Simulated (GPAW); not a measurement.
# MgAl2C2 (P-3m1) in GPAW: convergence with bands over the usual count

Aim: find how far bands over the usual count must go before the results for MgAl2C2 settle, at LDA. This setting moves, with any that are tied to it; all else stays.

Everything below comes from runs of GPAW 26.7.0. Logs are shortened: lines on timing, memory, paths and dates and some standing lists are left out, and cuts for length are marked. The log counts tension as positive stress, the text compression.

### 1 The structure

The structure is trigonal, space group P-3m1 (No. 164). The conventional cell has a = 3.377 Å, b = 3.377 Å, c = 5.817 Å, α = 90.00°, β = 90.00°, γ = 120.00°. Around Al (site symmetry 3m) lie 4 C at 2.06 to 2.08 Å. Mg (site symmetry -3m) has 6 C at 2.49 Å as nearest neighbours. C (site symmetry 3m) is surrounded by 4 Al at 2.06 to 2.08 Å.

### 2 With bands over the usual count 0.72

run.py

```python
from ase import Atoms
from ase.dft.bandgap import bandgap
from ase.io import write
from ase.units import GPa
from gpaw import GPAW, PW

atoms = Atoms(['Al', 'Al', 'Mg', 'C', 'C'],
              cell=[[3.377, 0.0, 0.0],
                    [-1.6885, 2.9245677886, 0.0],
                    [0.0, 0.0, 5.817]],
              scaled_positions=[[0.6666666667, 0.3333333333, 0.6227],
                                [0.3333333333, 0.6666666667, 0.3773],
                                [0.0, 0.0, 0.0],
                                [0.6666666667, 0.3333333333, 0.2654],
                                [0.3333333333, 0.6666666667, 0.7346]],
              pbc=True)

calc = GPAW(mode=PW(800),
            xc='LDA',
            kpts={'size': (6, 6, 3), 'gamma': True},
            occupations={'name': 'fermi-dirac', 'width': 0.05},
            nbands=18,
            convergence={'density': 1e-05, 'energy': 1e-05},
            maxiter=100,
            txt='gpaw.txt')
atoms.calc = calc
energy = atoms.get_potential_energy()
forces = atoms.get_forces()
stress = atoms.get_stress()
calc.write('gs.gpw')
write('result.traj', atoms)
print(f'Energy: {energy:.6f} eV')
print('Forces (eV/A):')
print(forces.round(4))
print('Stress (GPa):', (stress / GPa).round(3))
print('Fermi level:', round(calc.get_fermi_level(), 4), 'eV')
print(f'Gap: {bandgap(calc)[0]:.4f} eV, direct: {bandgap(calc, direct=True)[0]:.4f} eV')
```

Potentials or basis: the program's PAW data sets (release 1.2.1) made for this functional, pw.

Command:

```sh
> OMP_NUM_THREADS=1 python run.py
```

Wall time 22 s (1 thread of AMD EPYC 7R43 (Zen 3), shared host); peak memory 0.18 GiB.

What came out:

```
Free energy            : -30.5432 eV
Pressure               : -3.2 GPa
Largest force          : 3.024 eV/Å
Band gap on the k mesh : 1.58 eV, indirect (least direct gap 2.61 eV)
```

### 3 With bands over the usual count 0.8

run.py, as its differences from that of step 2:

```diff
@@ -21,3 +21,3 @@
             occupations={'name': 'fermi-dirac', 'width': 0.05},
-            nbands=18,
+            nbands=20,
             convergence={'density': 1e-05, 'energy': 1e-05},
```

Potentials or basis: the program's PAW data sets (release 1.2.1) made for this functional, pw.

Command:

```sh
> OMP_NUM_THREADS=1 python run.py
```

Run time: 22 s. Hardware: 1 thread of AMD EPYC 7R43 (Zen 3), shared host; peak memory 0.19 GiB.

It converged, with:

```
Free energy            : -30.5432 eV
Pressure               : -3.2 GPa
Largest force          : 3.024 eV/Å
Band gap on the k mesh : 1.58 eV, indirect (least direct gap 2.61 eV)
```

### 4 With bands over the usual count 0.9

run.py, as its differences from that of step 3:

```diff
@@ -21,3 +21,3 @@
             occupations={'name': 'fermi-dirac', 'width': 0.05},
-            nbands=20,
+            nbands=22,
             convergence={'density': 1e-05, 'energy': 1e-05},
```

Command:

```sh
> OMP_NUM_THREADS=1 python run.py
```

It took 21 s on 1 thread of AMD EPYC 7R43 (Zen 3), shared host; peak memory 0.19 GiB.

It converged, with:

- Free energy: -30.5432 eV
- Pressure: -3.2 GPa
- Largest force: 3.024 eV/Å
- Band gap on the k mesh: 1.58 eV, indirect (least direct gap 2.61 eV)

### 5 With bands over the usual count 1

run.py, as its differences from that of step 4:

```diff
@@ -21,3 +21,3 @@
             occupations={'name': 'fermi-dirac', 'width': 0.05},
-            nbands=22,
+            nbands=24,
             convergence={'density': 1e-05, 'energy': 1e-05},
```

Command:

```sh
> OMP_NUM_THREADS=1 python run.py
```

It took 25 s on 1 thread of AMD EPYC 7R43 (Zen 3), shared host; peak memory 0.19 GiB.

Results (log left out):

* Free energy: -30.5432 eV
* Pressure: -3.2 GPa
* Largest force: 3.024 eV/Å
* Band gap on the k mesh: 1.58 eV, indirect (least direct gap 2.61 eV)

### 6 With bands over the usual count 1.3

run.py, as its differences from that of step 5:

```diff
@@ -21,3 +21,3 @@
             occupations={'name': 'fermi-dirac', 'width': 0.05},
-            nbands=24,
+            nbands=32,
             convergence={'density': 1e-05, 'energy': 1e-05},
```

Potentials or basis: the program's PAW data sets (release 1.2.1) made for this functional, pw.

Command:

```sh
> OMP_NUM_THREADS=1 python run.py
```

It took 36 s on 1 thread of AMD EPYC 7R43 (Zen 3), shared host; peak memory 0.2 GiB.

Results (log left out):

```
Free energy            : -30.5432 eV
Pressure               : -3.2 GPa
Largest force          : 3.024 eV/Å
Band gap on the k mesh : 1.58 eV, indirect (least direct gap 2.61 eV)
```

### 7 With bands over the usual count 1.7

run.py, as its differences from that of step 6:

```diff
@@ -21,3 +21,3 @@
             occupations={'name': 'fermi-dirac', 'width': 0.05},
-            nbands=32,
+            nbands=41,
             convergence={'density': 1e-05, 'energy': 1e-05},
```

Command:

```sh
> OMP_NUM_THREADS=1 python run.py
```

Run time: 39 s. Hardware: 1 thread of AMD EPYC 7R43 (Zen 3), shared host; peak memory 0.21 GiB.

It converged, with:

```
Free energy            : -30.5432 eV
Pressure               : -3.2 GPa
Largest force          : 3.024 eV/Å
Band gap on the k mesh : 1.58 eV, indirect (least direct gap 2.61 eV)
```

### 8 With bands over the usual count 2.5

run.py, as its differences from that of step 7:

```diff
@@ -21,3 +21,3 @@
             occupations={'name': 'fermi-dirac', 'width': 0.05},
-            nbands=41,
+            nbands=60,
             convergence={'density': 1e-05, 'energy': 1e-05},
```

Potentials or basis: the program's PAW data sets (release 1.2.1) made for this functional, pw.

Command:

```sh
> OMP_NUM_THREADS=1 python run.py
```

gpaw.txt:

```text
__  _  _
 | _ |_)|_||  |
 |__||  | ||/\| - 26.7.0

Input parameters:
  mode=PW(ecut=800.0),
  convergence={'density': 1e-05, 'energy': 1e-05},
  kpts=MonkhorstPack(size=(6, 6, 3), gamma=True),
  maxiter=100,
  nbands=60,
  occupations=Occupations(name='fermi-dirac', width=0.05),
  xc=XC(name='LDA')

Diagonalizing LCAO Hamiltonian
Converting LCAO to pw mode

         C
            Al
         Al

            C

       Mg

Atoms  # Å, Bohr magnetons
|   | symbol |         x |        y |        z |    initial magnetic moments |
|---|--------|-----------|----------|----------|-----------------------------|
| 0 |     Al |  1.688500 | 0.974856 | 3.622246 | ( 0.0000,  0.0000,  0.0000) |
| 1 |     Al | -0.000000 | 1.949712 | 2.194754 | ( 0.0000,  0.0000,  0.0000) |
| 2 |     Mg |  0.000000 | 0.000000 | 0.000000 | ( 0.0000,  0.0000,  0.0000) |
| 3 |      C |  1.688500 | 0.974856 | 1.543832 | ( 0.0000,  0.0000,  0.0000) |
| 4 |      C | -0.000000 | 1.949712 | 4.273168 | ( 0.0000,  0.0000,  0.0000) |

Unit cell  # Å
| periodic |         x |        y |        z |  lengths |     angles |
|----------|-----------|----------|----------|----------|------------|
|      yes |  3.377000 | 0.000000 | 0.000000 | 3.377000 |  90.000000 |
|      yes | -1.688500 | 2.924568 | 0.000000 | 3.377000 |  90.000000 |
|      yes |  0.000000 | 0.000000 | 5.817000 | 5.817000 | 120.000000 |

Number of symmetries: 12
Symmetry operations  # r_c * U_cc + t_c -> r_c
|    | kind |            matrix            |
|----|------|------------------------------|
|  0 |  σ   |  1, 1, 0,  0,-1, 0,  0, 0, 1 |
|  1 |  S6  |  1, 1, 0, -1, 0, 0,  0, 0,-1 |
|  2 |  E   |  1, 0, 0,  0, 1, 0,  0, 0, 1 |
|  3 |  C2  |  1, 0, 0, -1,-1, 0,  0, 0,-1 |
|  4 |  C2  |  0, 1, 0,  1, 0, 0,  0, 0,-1 |
|  5 |  C3  |  0, 1, 0, -1,-1, 0,  0, 0, 1 |
|  6 |  S6  |  0,-1, 0,  1, 1, 0,  0, 0,-1 |
|  7 |  σ   |  0,-1, 0, -1, 0, 0,  0, 0, 1 |
|  8 |  σ   | -1, 0, 0,  1, 1, 0,  0, 0, 1 |
|  9 |  i   | -1, 0, 0,  0,-1, 0,  0, 0,-1 |
| 10 |  C3  | -1,-1, 0,  1, 0, 0,  0, 0, 1 |
| 11 |  C2  | -1,-1, 0,  0, 1, 0,  0, 0,-1 |

BZ-sampling:
  Number of BZ points: 108
  Number of IBZ points: 17

  Monkhorst-Pack size: [6, 6, 3]
  Monkhorst-Pack shift: [0.08333333333333333, 0.08333333333333333, 0.0]

K-points  # in reciprocal-cell coordinates
|     |                                coordinates |     weight |
|-----|--------------------------------------------|------------|
|   0 | (  0.00000000,   0.00000000,   0.00000000) | 0.00925926 |
|   1 | (  0.00000000,   0.00000000,   0.33333333) | 0.01851852 |
|   2 | (  0.16666667,   0.00000000,  -0.33333333) | 0.05555556 |
|   3 | (  0.16666667,   0.00000000,   0.00000000) | 0.05555556 |
|   4 | (  0.16666667,   0.00000000,   0.33333333) | 0.05555556 |
|   5 | (  0.33333333,  -0.16666667,   0.00000000) | 0.05555556 |
|   6 | (  0.33333333,  -0.16666667,   0.33333333) | 0.11111111 |
|   7 | (  0.33333333,   0.00000000,  -0.33333333) | 0.05555556 |
|   8 | (  0.33333333,   0.00000000,   0.00000000) | 0.05555556 |
|   9 | (  0.33333333,   0.00000000,   0.33333333) | 0.05555556 |
| ... |                                            |            |
|  16 | (  0.50000000,   0.50000000,   0.33333333) | 0.05555556 |

Plane wave coefficients: 2985
Cutoff: 800.0 eV

Spin-components: 1 (collinear spins)
Bands:           60
Projectors:      25
Spin-degeneracy: 2
Datatype:        complex128

Density:
  Valence electrons: 24.0
  Components: 1
  Grid points: [24 24 40]
  Charge: 0.0  # |e|

Potential:
  Grid points: [24 24 40]

species:
  Al:
    name:    Aluminium
    Z:       13.0
    valence: 3
    core:    10
    charge:  0.0  # [|e|]
    compensation charges:
      type: gauss
      rc: 0.34  # [Å]
      lmax: 2
    cutoffs:
      filter: 1.91  # [Å]
      core: 2.36  # [Å]
    projectors
    | kind |    occ | energy [eV] | rcut [Å] |
    |------|--------|-------------|----------|
    |   3s |  2.000 |      -7.830 |    1.085 |
    |   3p |  1.000 |      -2.783 |    1.085 |
    |    s |        |      19.382 |    1.085 |
    |    p |        |      24.428 |    1.085 |
    |    d |        |       0.000 |    1.085 |

    Using partial waves for Al as LCAO basis

  Mg:
    name:    Magnesium
    Z:       12.0
    valence: 10
    core:    2
    charge:  0.0  # [|e|]
    compensation charges:
      type: gauss
      rc: 0.33  # [Å]
      lmax: 2
    cutoffs:
      filter: 1.86  # [Å]
      core: 0.54  # [Å]
    projectors
    | kind |    occ | energy [eV] | rcut [Å] |
    |------|--------|-------------|----------|
    |   2s |  2.000 |     -79.291 |    1.090 |
    |   3s |  2.000 |      -4.782 |    1.090 |
    |   2p |  6.000 |     -46.725 |    1.085 |
    |   3p |  0.000 |      -1.374 |    1.085 |
    |    d |        |       0.000 |    1.037 |

    Using partial waves for Mg as LCAO basis

  C:
    name:    Carbon
    Z:       6.0
    valence: 4
    core:    2
    charge:  0.0  # [|e|]
    compensation charges:
      type: gauss
      rc: 0.20  # [Å]
      lmax: 2
    cutoffs:
      filter: 1.14  # [Å]
      core: 1.14  # [Å]
    projectors
    | kind |    occ | energy [eV] | rcut [Å] |
    |------|--------|-------------|----------|
    |   2s |  2.000 |     -13.639 |    0.635 |
    |   2p |  2.000 |      -5.414 |    0.635 |
    |    s |        |      13.573 |    0.635 |
    |    p |        |      21.797 |    0.635 |
    |    d |        |       0.000 |    0.635 |

    Using partial waves for C as LCAO basis

Reference energy: -20621.677707  # eV

eigensolver:
  PPCG
  Converge bands: occupied
  niter=2

density mixing:
  MSR1-Mixer
  Pratt-step length: 0.05
  Maximum mixing coefficient: 0.75
  Old densities: 10
  SVD Regularization: 0.005
  Good broyden scale: 1.0
  Trust region scale: 1.0
  Backstep threshold: 4.0
  History deletion threshold: 6.0
  Fourier metric: weight=20.0, sigma=0.015

occupation numbers:
  Fermi-Dirac:
    width: 0.0500  # eV

poisson solver:
  ecut: 6400.0  # eV

xc functional:
  name: None

convergence criteria:
- Maximum integral of absolute [dens]ity change: 1e-05 electrons / valence electron
- Maximum [total energy] change in last 3 cyles: 1e-05 eV / valence electron
- Maximum integral of absolute [eigenst]ate change: 4e-08 eV^2 / valence electron
maximum number of iterations: 100

SCF iterations
|iter     | |      energy | eigst |  dens |
|---------|-|-------------|-------|-------|
|iter:   1| |  -33.607993 | +0.86 |       |
|iter:   2| |  -33.236103 | -1.25 | -0.71 |
|iter:   3| |  -30.901616 | -2.19 | -0.77 |
|iter:   4| |  -30.583263 | -3.56 | -1.21 |
|iter:   5| |  -30.542675 | -3.57 | -1.57 |
|iter:   6| |  -30.543117 | -4.28 | -2.11 |
|iter:   7| |  -30.543165 | -6.00 | -2.88 |
|iter:   8| |  -30.543167c| -7.21 | -3.55 |
|iter:   9| |  -30.543167c| -8.99c| -4.38 |
|iter:  10| |  -30.543167c| -9.26c| -5.06c|

Converged in 10 steps
Energy contributions relative to reference atoms: (reference = -20621.677707)

Energy contributions:
  Kinetic:          30.435200
  Coulomb:         -21.275892
  Zero:             -0.075014
  External:          0.000000
  Xc:              -39.627460
  Entropy:          -0.000000
  Spinorbit:         0.000000
  ----------------------------
  Free energy:     -30.543167
  Extrapolated:    -30.543167

dipole moment: (-2.442070, -4.229789, -8.413101)  # |e|*Ang

Fermi level: 7.520
Eigenvalues  # (at kpt = [0.000, 0.000, 0.000])
| band index |      eig [eV] | occ [0-2] |
|------------|---------------|-----------|
|          0 |       -67.739 |     2.000 |
|        ... |               |           |
|          4 |        -6.580 |     2.000 |
|          5 |        -3.776 |     2.000 |
|          6 |         0.283 |     2.000 |
|          7 |         5.757 |     2.000 |
|          8 |         5.757 |     2.000 |
|          9 |         6.217 |     2.000 |
[... 8 lines left out ...]
|         18 |        14.489 |     0.000 |
|         19 |        15.304 |     0.000 |
|        ... |               |           |
|         59 |        50.303 |     0.000 |

Gap: 1.581 eV
Transition (v -> c):
  (s=0, k=0, n=11, [0.00, 0.00, 0.00]) -> (s=0, k=16, n=12, [0.50, 0.50, 0.33])
Direct/indirect transitions are different
Direct gap: 2.605 eV
Transition at: (s=0, k=15, n=11, [0.50, 0.50, 0.00])

Forces  # eV/Ang
|        x |        y |        z |
|----------|----------|----------|
|  0.00000 | -0.00000 |  3.02356 |  # Al   0
| -0.00000 |  0.00000 | -3.02356 |  # Al   1
|  0.00000 |  0.00000 |  0.00000 |  # Mg   2
| -0.00000 | -0.00000 |  0.97678 |  # C    3
|  0.00000 |  0.00000 | -0.97678 |  # C    4

Stress tensor  # eV/Ang^3
|        x |        y |        z |
|----------|----------|----------|
| 0.013373 | 0.000000 | 0.000000 |
| 0.000000 | 0.013373 | 0.000000 |
| 0.000000 | 0.000000 | 0.033162 |

# Writing to gs.gpw (mode='')
```

Run time: 51 s. Hardware: 1 thread of AMD EPYC 7R43 (Zen 3), shared host; peak memory 0.23 GiB.

Results:

```
Free energy            : -30.5432 eV
Pressure               : -3.2 GPa
Largest force          : 3.024 eV/Å
Band gap on the k mesh : 1.58 eV, indirect (least direct gap 2.61 eV)
```

### 9 Summary

| bands over the usual count | energy less the tightest run, at zero smearing (meV/atom) | SCF cycles | CPU time (s) | peak memory (GiB) |
| --- | --- | --- | --- | --- |
| 0.72 | 0.00 | 10 | 22 | 0.18 |
| 0.8 | 0.00 | 10 | 22 | 0.19 |
| 0.9 | 0.00 | 10 | 21 | 0.19 |
| 1 | 0.00 | 10 | 25 | 0.19 |
| 1.3 | 0.00 | 10 | 36 | 0.2 |
| 1.7 | 0.00 | 10 | 39 | 0.21 |
| 2.5 | 0.00 | 10 | 51 | 0.23 |

Against the tightest run, the energy stays within 1 meV/atom from 0.72 on. The tightest run that finished is the yardstick and may itself not be fully converged.

Caveats: an odd mesh through Γ misses points on the zone boundary, where band edges often lie; forces of over 1 eV/Å show positions far from the minimum, so gaps and moduli don't describe the material at rest.
